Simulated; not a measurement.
Zr2SN2 (P-3m1), two-dimensional strain map

Computed with an electronic-structure code, DFT LDA, scalar-relativistic, plane waves, PAW. The runs took a 420 eV cutoff, a Γ-centred 9×9×4 mesh and Gaussian smearing (0.05 eV). No spin polarisation. Energies are free energies at this smearing, counted from the undisturbed cell; pressure is positive in compression.

Reference structure (as given, not relaxed at this level; it stands at -9.7 GPa, and it needn't be the usual structure):

```
Zr S N
1.0
     3.60500    0.00000    0.00000
    -1.80250    3.12202    0.00000
     0.00000    0.00000    6.41200
Zr S N
2 1 2
Direct
  0.66667 0.33333 0.27930
  0.33333 0.66667 0.72070
  0.00000 0.00000 0.00000
  0.66667 0.33333 0.62870
  0.33333 0.66667 0.37130
```

The cell is strained by p along both x and y and by q along z, fractional coordinates fixed. Points are written (p, q). At -10 GPa the given cell is far from its own equilibrium, so these figures belong to a strongly strained crystal.

Energy above the undisturbed cell in meV/atom (a dash: not computed):

| p \ q | -0.050 | -0.025 | 0.000 | 0.025 | 0.050 |
| --- | --- | --- | --- | --- | --- |
| -0.050 | ? | 35.4 | 17.0 | 14.9 | 26.4 |
| -0.025 | 0.6 | – | ? | – | 17.2 |
| 0.000 | -11.1 | ? | 0.0 | – | 63.6 |
| 0.050 | 100.5 | – | 169.4 | – | 279.1 |

Problem. Fill in the withheld energies.

Solution. (-0.050, -0.050): 73.0; (-0.025, 0.000): -20.5; (0.000, -0.025): -13.4.

Run times: 15 of the runs behind this (LDA single point; inputs of 5 atoms) took 2.7 to 3.9 s of wall time each (median 3.1 s), on one thread (processor not recorded). The program was a development build.
